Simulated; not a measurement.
The system is CuPd.

```xyz
2
Lattice="1.5173 -2.1970 0.0000 1.5173 2.1970 0.0000 0.0000 0.0000 4.1880" Properties=species:S:1:pos:R:3 pbc="T T T"
Pd    1.5173    0.0000    2.0940
Cu    0.0000    0.0000    0.0000
```

The cell comes from a database or a generator and needn't be the stable form of this composition.

Program: an electronic-structure code. Alike in all runs: task band structure; level PBEsol; cell as given; cutoff (eV) 297; smearing fermi-dirac 0.05 eV; basis error allowed 0.001 eV/atom. Hardware: 1 thread of Intel(R) Xeon(R) Processor @ 2.50GHz (Skylake/Cascade Lake), on a shared host.

Task: Order these runs on this cell by their wall time, lowest first.
A. potentials or basis all-electron LAPW, scalar-relativistic; spin off; k mesh 8 × 8 × 5
B. potentials or basis all-electron LAPW, non-relativistic; spin off; k mesh 11 × 11 × 7
C. potentials or basis all-electron LAPW, relativistic spinors; spin SOC, no magnetisation; k mesh 8 × 8 × 5

Result: A (40 s), B (140 s), C (310 s).

Caveats: the k mesh is thin for a metal, which can move the energy by tens of meV per atom (some runs); relativity is left out, which matters for the heavier elements (some runs).

Not every run made on this cell is shown here.
